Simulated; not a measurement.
Calculated with an electronic-structure code: CsScCl3, single run

Launch command:

```bash
dft run input.yaml --threads 1 --pin off --max-ram 2560MiB --backend cpu --events-out ev --progress --plain --runs-dir out
```

Input:

```yaml
crystal:
  lattice:
    - [7.385714, 0.0, 0.0]
    - [-3.692857, 6.39622, 0.0]
    - [0.0, 0.0, 6.074373]
  atoms:
    - { symbol: Cl, position: [0.1611, 0.8389, 0.25] }
    - { symbol: Cl, position: [0.3222, 0.1611, 0.75] }
    - { symbol: Cl, position: [0.1611, 0.3222, 0.25] }
    - { symbol: Cl, position: [0.8389, 0.1611, 0.75] }
    - { symbol: Cl, position: [0.6778, 0.8389, 0.25] }
    - { symbol: Cl, position: [0.8389, 0.6778, 0.75] }
    - { symbol: Sc, position: [0.0, 0.0, 0.0] }
    - { symbol: Sc, position: [0.0, 0.0, 0.5] }
    - { symbol: Cs, position: [0.3333, 0.6667, 0.75] }
    - { symbol: Cs, position: [0.6666, 0.3333, 0.25] }
  symmetry: { tolerance: 0.0003 }
kpoints:
  mp_grid: { grid: [1, 1, 1], shift: [0, 0, 0] }
magnetization:
  spin_polarized: false
scf:
  occupations: { method: fermi_dirac }
  max_iter: 75
hamiltonian:
  pseudopotentials: { kind: paw }
  xc: pbe
total_charge: -2
basis:
  ecutwfc: 420
output:
  forces: true
  stress: true
  eigenvalues: true
```

Origin of the cell: a database entry, scaled a little.

The smearing width isn't typed, so it takes its default of 0.1 eV.

Output (shortened):

```
Warning: the atoms were moved onto the symmetric positions of the space group found under crystal.symmetry.tolerance 3.0e-4 (fractional; no operation is sought that the atoms, as they stand i […]
Pseudopotentials: kind: paw
Pseudopotential: Cl, paw, valence charge 7, recommended cutoff 420 eV (normal), Cl.paw
Pseudopotential: Sc, paw, valence charge 11, recommended cutoff 420 eV (normal), Sc.paw
Pseudopotential: Cs, paw, valence charge 9, recommended cutoff 420 eV (normal), Cs.paw
Functional definition: PBE
  exchange = pbe_x(kappa = kappa, mu = beta*pi^2/3)
  correlation = pbe_c(beta = beta)
Crystal: 10 atoms, lattice volume = 286.957 Å³
Basis set: ecut = 420 eV, 5613 PW (Γ), exchange–correlation on 100×100×90 points (8 copies of the dense FFT grid, shifted against one another)
Bands: 52, of which v1, the nominal top of the filled ones, is band 42 counted from 1 (41 counted from 0)
Symmetry: 24 space group operations
[… 8 lines left out …]
Initial density: superposition of atomic densities (neutral atoms scaled as one to the charged cell's electrons: chi_scale 0, normalization atom), corrected by the library's trained network
Functional: x = pbe(κ = 0.804, μ = 0.219515), c = pbe(β = 0.066725)
SCF iter   1: F=—  HF=-22095.342471 eV  Δρ=3.33e-2  dr2=8.57e0
SCF iter   2: F=—  HF=-22093.989273 eV  Δρ=1.57e-2  dr2=7.09e-1
SCF iter   3: F=—  HF=-22093.844582 eV  Δρ=7.83e-3  dr2=4.93e-1
SCF iter   4: F=—  HF=-22093.813576 eV  Δρ=3.95e-3  dr2=1.63e-1
[… 3 lines left out …]
SCF iter   8: F=—  HF=-22093.795200 eV  Δρ=6.53e-5  dr2=1.57e-5
SCF iter   9: F=—  HF=-22093.795246 eV  Δρ=1.56e-5  dr2=1.39e-6
SCF iter  10: F=—  HF=-22093.795247 eV  Δρ=5.18e-6  dr2=1.82e-7
SCF iter  11: F=-22093.795247 eV  HF=-22093.795247 eV  Δρ=1.91e-6  dr2=1.37e-8
SCF 1 converged in 11 iterations: F = -22093.795247 eV  dr2 = 1.37e-8
SCF converged after 11 iterations
Free energy (F): -22093.795247 eV
Harris-Foulkes:  -22093.795247 eV  (|F-HF|=1.74e-9)
Internal energy: -22093.425994 eV  (E = F + TS)
E sigma→0 (E₀):  -22093.610620 eV
Entropy (-TS):   -0.369253 eV (-36.925 meV/atom)
[… 23 lines left out …]
  atom   6  Cl     0.000000    -0.625201     0.000000
  atom   7  Sc    -0.000000     0.000000     0.000000
  atom   8  Sc    -0.000000     0.000000    -0.000000
  atom   9  Cs     0.000000     0.000000     0.000000
  atom  10  Cs    -0.000000    -0.000000    -0.000000
  max |Σ_I F_I| component: 0.0 eV/Å
--- Stress (GPa, compression-positive) ---
        3.855980       0.000000       0.000000
        0.000000       3.855980       0.000000
        0.000000       0.000000      -7.397917
  P = ⅓ Tr σ = 0.1047 GPa (1.047 kbar)
```

Q: What is wrong with this input?

A: It holds one k-point for a small cell: `kpoints.mp_grid.grid` typed as [1, 1, 1]. The run converged. Its numbers aren't properties of the system.

Time: 1.7 s on 1 thread of Intel(R) Xeon(R) 6975P-C (Granite Rapids) (shared host), peak memory 0.47 GiB, from the program's own first density.
